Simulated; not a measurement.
The following input was run with an electronic-structure code.

```yaml
crystal:
  lattice:
    - [4.9152816276, 0.0, 0.0]
    - [0.0, 5.422087407, 0.0]
    - [0.0, 0.0, 26.884851914]
  atoms:
    - { symbol: O, position: [0.726843589, 0.7797716533, 0.2975653363] }
    - { symbol: O, position: [0.9310901049, 0.2202283467, 0.3191246428] }
    - { symbol: Si, position: [0.2330595199, 0.3333333333, 0.3279866287] }
    - { symbol: Si, position: [0.7330595199, 0.0, 0.3387155756] }
    - { symbol: O, position: [0.4310901049, 0.1131049867, 0.3475775615] }
    - { symbol: O, position: [0.226843589, 0.55356168, 0.369136868] }
    - { symbol: O, position: [0.842066306, 0.8868950133, 0.3909582863] }
    - { symbol: Si, position: [0.0338809602, 0.6666666667, 0.4125175928] }
    - { symbol: O, position: [0.842066306, 0.44643832, 0.4340768994] }
    - { symbol: O, position: [0.2322891509, 0.7734172407, 0.4556546828] }
    - { symbol: O, position: [0.4340135659, 0.2163806626, 0.4757617518] }
    - { symbol: Si, position: [0.735429671, 0.3277487661, 0.48599293] }
    - { symbol: Si, position: [0.2383596844, -0.003193627, 0.4961422894] }
    - { symbol: O, position: [0.9351141995, 0.1071321684, 0.5048177345] }
    - { symbol: O, position: [0.7242315486, 0.5405824639, 0.5287669053] }
    - { symbol: O, position: [0.355577624, 0.8877196356, 0.5480806192] }
    - { symbol: Si, position: [0.5317188976, 0.6627614973, 0.5713549315] }
    - { symbol: O, position: [0.2947542808, 0.4614378676, 0.5897061958] }
basis:
  ecutwfc: 420
kpoints:
  mp_grid: { grid: [3, 3, 1] }
hamiltonian:
  xc: pbe
  dispersion: d3bj
scf:
  occupations: { method: gaussian, width: 0.05 }
output:
  forces: true
  eigenvalues: true
  write_density: true
  volumetric_format: npy
efield:
  axis: 3
  dipole_correction: true
  ramp_width: 0.04
```

Command:
```bash
dft run input.yaml --threads 2 --pin off --max-ram 5120MiB --backend cpu --events-out ev --progress --plain --runs-dir out
```

Level of theory: DFT PBE+D3(BJ), scalar-relativistic, plane waves, PAW.

From the run's log, abridged (iterations and final results):

```
SCF iter   1: F=—  HF=-10636.283426 eV  |F-HF|=—  |Δ(HF+E_count)|=         —  Δρ=5.06e-3  dr2=1.24e-1  ethr=1.77e-3  p=0.023 e·Å  D=5.78e-3 V/Å  ΔV_dip=-0.16 eV  dr2_dipole=9.57e-4  V_vac-E_F(+/−)=6.61/6.76 eV  ⟨swp⟩=8.2  Hψ=1811  notcnv=0  defer=43
efield: sawtooth ramp at fractional position 0.9236 (placed from the atoms, in the widest stretch of the axis that holds none; the zero of the levels goes with the place), width 0.0400; the density the first Hamiltonian is built on has a dipole p = 0.023 e·Å; the dipole correction subtracts the counter field D = 5.78e-3 V/Å, which shifts the + side's vacuum level by -0.16 eV against the − side's; the planar-averaged density in the ramp window peaks in size at 1.3e-6 e/Å³
SCF iter   2: F=—  HF=-10636.284807 eV  |F-HF|=—  |Δ(HF+E_count)|=   1.38e-3  Δρ=6.87e-3  dr2=3.95e-1  ethr=1.30e-4  p=0.052 e·Å  D=1.31e-2 V/Å  ΔV_dip=-0.35 eV  dr2_dipole=9.85e-4  V_vac-E_F(+/−)=6.28/6.64 eV  ⟨swp⟩=3.2  Hψ=616  notcnv=0  defer=60
SCF iter   3: F=—  HF=-10636.324343 eV  |F-HF|=—  |Δ(HF+E_count)|=   3.95e-2  Δρ=7.35e-3  dr2=5.82e-1  ethr=1.30e-4  p=0.038 e·Å  D=9.64e-3 V/Å  ΔV_dip=-0.26 eV  dr2_dipole=1.68e-3  V_vac-E_F(+/−)=6.53/6.78 eV  ⟨swp⟩=3.0  Hψ=503  notcnv=0  defer=60
SCF iter   4: F=—  HF=-10636.273149 eV  |F-HF|=—  |Δ(HF+E_count)|=   5.12e-2  Δρ=3.29e-3  dr2=1.29e-1  ethr=1.30e-4  p=0.044 e·Å  D=1.11e-2 V/Å  ΔV_dip=-0.30 eV  dr2_dipole=2.81e-4  V_vac-E_F(+/−)=6.41/6.71 eV  ⟨swp⟩=2.0  Hψ=584  notcnv=0  defer=60
SCF iter   5: F=—  HF=-10636.262763 eV  |F-HF|=—  |Δ(HF+E_count)|=   1.04e-2  Δρ=5.29e-4  dr2=2.53e-3  ethr=1.30e-4  p=0.049 e·Å  D=1.23e-2 V/Å  ΔV_dip=-0.33 eV  dr2_dipole=1.41e-8  V_vac-E_F(+/−)=6.33/6.66 eV  ⟨swp⟩=2.0  Hψ=305  notcnv=0  defer=60
SCF iter   6: F=—  HF=-10636.263002 eV  |F-HF|=—  |Δ(HF+E_count)|=   2.39e-4  Δρ=4.66e-4  dr2=2.45e-3  ethr=2.64e-6  p=0.048 e·Å  D=1.21e-2 V/Å  ΔV_dip=-0.33 eV  dr2_dipole=1.02e-5  V_vac-E_F(+/−)=6.32/6.65 eV  ⟨swp⟩=2.0  Hψ=298  notcnv=0  defer=60
SCF iter   7: F=—  HF=-10636.262884 eV  |F-HF|=—  |Δ(HF+E_count)|=   1.18e-4  Δρ=1.14e-4  dr2=8.71e-5  ethr=2.55e-6  p=0.048 e·Å  D=1.20e-2 V/Å  ΔV_dip=-0.32 eV  dr2_dipole=1.16e-6  V_vac-E_F(+/−)=6.33/6.65 eV  ⟨swp⟩=1.0  Hψ=270  notcnv=0  defer=60
SCF iter   8: F=—  HF=-10636.262920 eV  |F-HF|=—  |Δ(HF+E_count)|=   3.56e-5  Δρ=3.89e-5  dr2=7.94e-6  ethr=9.08e-8  p=0.047 e·Å  D=1.19e-2 V/Å  ΔV_dip=-0.32 eV  dr2_dipole=2.70e-8  V_vac-E_F(+/−)=6.33/6.65 eV  ⟨swp⟩=3.0  Hψ=507  notcnv=0  defer=60
SCF iter   9: F=—  HF=-10636.262924 eV  |F-HF|=—  |Δ(HF+E_count)|=   4.50e-6  Δρ=1.73e-5  dr2=1.67e-6  ethr=8.27e-9  p=0.047 e·Å  D=1.19e-2 V/Å  ΔV_dip=-0.32 eV  dr2_dipole=2.01e-8  V_vac-E_F(+/−)=6.33/6.65 eV  ⟨swp⟩=2.0  Hψ=431  notcnv=0  defer=60
SCF iter  10: F=—  HF=-10636.262925 eV  |F-HF|=—  |Δ(HF+E_count)|=   5.75e-7  Δρ=4.93e-6  dr2=1.23e-7  ethr=1.74e-9  p=0.047 e·Å  D=1.19e-2 V/Å  ΔV_dip=-0.32 eV  dr2_dipole=7.68e-10  V_vac-E_F(+/−)=6.33/6.65 eV  ⟨swp⟩=2.0  Hψ=448  notcnv=0  defer=60
SCF iter  11: F=-10636.262925 eV  HF=-10636.262925 eV  |F-HF|=1.67e-8  |Δ(HF+E_count)|=   9.12e-8  Δρ=1.98e-6  dr2=3.99e-8  ethr=1.04e-10  p=0.047 e·Å  D=1.19e-2 V/Å  ΔV_dip=-0.32 eV  dr2_dipole=5.09e-11  V_vac-E_F(+/−)=6.33/6.65 eV  ⟨swp⟩=21.6  Hψ=2220  notcnv=0
SCF 1 converged in 11 iterations: F = -10636.262925 eV  dr2 = 3.99e-8
SCF converged after 11 iterations
Free energy (F): -10636.262925 eV
Harris-Foulkes:  -10636.262925 eV  (|F-HF|=1.67e-8)
Internal energy: -10636.262924 eV  (E = F + TS)
E sigma→0 (E₀):  -10636.262925 eV
Entropy (-TS):    0.000000 eV ( 0.000 meV/atom)
Fermi energy:    -2.950921 eV
Dipole field:    D = 0.011868 V/Å  (p = 0.046992 e·Å, saw-weighted, corrected)
Work function:   Φ+ = 6.3339 eV   Φ− = 6.6530 eV
Levels:          The Fermi level and band energies are counted from a zero that moves with the ramp; work functions are not
--- Per-component energies (eV) ---
  E_band       = -1092.989986
  E_kinetic    = 2388.287702
  E_local      = -71690.809348  (includes V_loc(G=0)·N_el)
  E_nonlocal   = 720.333836
  E_hartree    = 34677.047049
  E_xc         = -1217.531370
  E_vxc        = -1411.563475  (∫ρ·V_xc dr)
  E_paw        = -4982.107768  (= ΣΔE_a)
  E_vpaw       = -453.523051  (= ΣTr[D̂ρ^β])
  E_aug_tail   = 0.030544  (compensation charges beyond the density's cutoff)
  E_efield     = 0.000279  (sawtooth field / dipole correction)
  E_vefield    = 0.157162  (∫n·V_field dr)
  E_ewald      = 29470.509069
  E_disp       = -2.022917  (pairwise vdW)
  E_smearing   =  0.000000  (= −TS)
--- Forces (eV/Å), atoms counted from 1 ---
  atom   1  O     -0.24601126     0.45673971     0.55582484
  atom   2  O      1.48259441     1.54861399    -0.48841721
  atom   3  Si    -1.00490385    -0.17318145     2.34933936
  atom   4  Si     0.44880934    -3.65359303    -2.22641446
  atom   5  O     -0.94827671     1.54059054    -0.42746596
  atom   6  O      0.53617435    -0.49828410    -0.94454107
  atom   7  O      0.36863086     0.22370342     1.17811823
  atom   8  Si    -0.71914772     0.54177083    -0.04183504
  atom   9  O      0.06974494     0.01542747     0.07717847
  atom  10  O      0.00595415     0.02921592     0.04120591
  atom  11  O      0.10237623     0.08497116    -0.09653115
  atom  12  Si     0.00059937    -0.14925560     0.00607966
  atom  13  Si     0.15875624     0.30693018    -0.00915535
  atom  14  O     -0.01822643    -0.10306137     0.03158620
  atom  15  O      0.80417434     0.83452739     0.31254184
  atom  16  O      0.80374220     0.97090529     0.31703358
  atom  17  Si    -4.85650406    -4.04810151    -1.08317510
  atom  18  O      3.01154898     2.07207136     0.44853132
--- Band table (eV; the first three rows and the last of 5) ---
  k-point 0: bands = ["-24.3835", "-24.1020", "-23.3537", "-23.0062", "-22.9176", "-22.7224", "-22.6661", "-22.4166", "-22.3682", "-22.3038", "-19.3846", "-18.9471", "-13.4018", "-13.3247", "-12.9775", "-12.1851", "-10.6951", "-10.5859", "-10.4796", "-10.4518", "-10.3470", "-9.9670", "-8.4376", "-8.1680", "-8.0211", "-7.9786", "-7.8914", "-7.6937", "-7.5646", "-7.3441", "-7.1122", "-7.0051", "-6.7910", "-6.6683", "-6.4558", "-6.3953", "-6.2946", "-6.1804", "-6.0133", "-5.9571", "-5.7731", "-5.4972", "-5.3778", "-4.6908", "-4.0389", "-3.4410", "-3.3490", "-3.1455", "-2.7959", "-2.4576", "1.6921", "2.8039", "2.9471", "3.1853", "3.5323", "3.6070", "3.7610", "3.9338", "3.9868", "4.3316", "4.3915 ...
  k-point 1: bands = ["-24.2061", "-24.0365", "-23.6777", "-23.3056", "-22.7786", "-22.6637", "-22.4720", "-22.4308", "-22.3605", "-22.2949", "-19.3968", "-18.9588", "-13.9696", "-13.4139", "-12.0910", "-11.8015", "-11.0888", "-10.8001", "-10.5643", "-10.4814", "-10.2085", "-9.9498", "-8.5816", "-8.2578", "-8.0528", "-7.8390", "-7.7407", "-7.6672", "-7.4627", "-7.2583", "-7.0848", "-7.0072", "-6.8960", "-6.7374", "-6.6053", "-6.4538", "-6.2886", "-6.1567", "-6.0330", "-5.8838", "-5.6808", "-5.5550", "-5.3723", "-4.8126", "-3.9963", "-3.5084", "-3.3253", "-3.1227", "-2.6936", "-2.3708", "2.2088", "2.7134", "3.0016", "3.3850", "3.4974", "3.9101", "3.9504", "4.1141", "4.2132", "4.3884", "4.5205 ...
  k-point 2: bands = ["-24.1666", "-23.8697", "-23.5471", "-23.2663", "-22.9701", "-22.8175", "-22.6045", "-22.4398", "-22.4057", "-22.2783", "-19.3908", "-18.9309", "-13.4834", "-13.0800", "-12.6502", "-12.0032", "-11.1780", "-10.7334", "-10.4567", "-10.3912", "-10.3470", "-9.7750", "-8.3445", "-8.2535", "-8.0425", "-7.9741", "-7.7283", "-7.6525", "-7.5039", "-7.3946", "-7.2102", "-7.1189", "-7.0334", "-6.8221", "-6.6647", "-6.5316", "-6.3869", "-6.2248", "-5.9082", "-5.7908", "-5.7188", "-5.4713", "-5.3326", "-4.6876", "-3.9613", "-3.5021", "-3.4745", "-3.1284", "-2.6170", "-2.2859", "2.3803", "2.9182", "3.1877", "3.4572", "3.7175", "3.9332", "4.0346", "4.1615", "4.3262", "4.4633", "4.6801 ...
  k-point 4: bands = ["-24.0443", "-23.8138", "-23.5884", "-23.4762", "-23.0008", "-22.7382", "-22.5992", "-22.4356", "-22.4066", "-22.2764", "-19.4009", "-18.9430", "-13.5652", "-13.1692", "-12.2119", "-11.6726", "-11.5166", "-11.1552", "-10.4456", "-10.2779", "-10.0979", "-9.9798", "-8.5034", "-8.4289", "-8.0633", "-7.9694", "-7.7044", "-7.6199", "-7.3647", "-7.2983", "-7.2202", "-7.0238", "-6.8048", "-6.7291", "-6.5716", "-6.4166", "-6.3208", "-6.1381", "-6.0152", "-5.9151", "-5.7999", "-5.6132", "-5.4868", "-4.7360", "-3.9225", "-3.5461", "-3.4105", "-3.1201", "-2.7009", "-2.2737", "2.7215", "3.1126", "3.3489", "3.4489", "3.7795", "4.1568", "4.2721", "4.4583", "4.5223", "4.6792", "4.7716 ...
```

Self-consistency was reached.

The run took 20 s on 2 threads of Arm Neoverse V1 (shared host), peak memory 0.9 GiB.